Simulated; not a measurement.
KAsH₂O₄: field gradients at two levels of theory

Cell: a computed structure from the Materials Project (it need not be an observed phase).

Space group I-42d (No. 122); a = 7.6821, c = 7.3422 Å.

```
site  Wyckoff  site symmetry       x       y       z
   K       4b           -4..  0.0000  0.0000  0.5000
   H       8d            .2.  0.2500  0.3439  0.3750
  As       4a           -4..  0.0000  0.0000  0.0000
   O      16e              1  0.4079  0.3409  0.3648
```

One atom of each set is listed; the run and its k-mesh use a cell of 16 atoms with edges of 6.56, 6.56, 6.56 Å.

First run. Computed with an electronic-structure code: DFT, PBE, plane waves and PAW, scalar-relativistic, 420 eV cutoff, Γ-centred 5×5×5 k-points, Fermi–Dirac smearing 0.02 eV.

| site | V_zz (10²¹ V/m²) | η |
| --- | --- | --- |
| K | -0.41 | 0.00 |
| H | 0.46 | 0.18 |
| As | 0.86 | 0.00 |
| O | 13.12 | 0.50 |

Second run. The same atoms and settings, except that the functional is r2SCAN and the cutoff is 500 eV.

**Question.** What does the second run give?

**Answer.** 

| site | V_zz | η | change of V_zz |
| --- | --- | --- | --- |
| K | -0.32 | 0.00 | +0.09 |
| H | 0.32 | 0.24 | -0.14 |
| As | 0.93 | 0.00 | +0.07 |
| O | 13.39 | 0.50 | +0.27 |

The largest change of V_zz is on O, from 13.12 to 13.39. In per cent, |V_zz| changes by +8 on As, +2 on O (all sites that start above 0.5).

For the first run: The largest force is 0.3 eV/Å, so the atoms aren't at the calculated equilibrium and relaxing them would move these values.
For the second run: At this cell the principal stresses reach 5 GPa in size with r2SCAN, which can matter for small gradients. The largest force is 0.9 eV/Å, so the atoms aren't at the calculated equilibrium and relaxing them would move these values.

Time and hardware: of two timed runs behind this (inputs of 16 atoms), the shorter took 37 s of wall time and the longer 64 s, on one thread of Arm Neoverse V1. Launch command: `dft run input.yaml --threads 1 --pin off --max-ram 2560MiB --backend cpu --events-out ev --progress --plain --runs-dir out`. The hosts were shared, so the times are rough. The program was a development build.
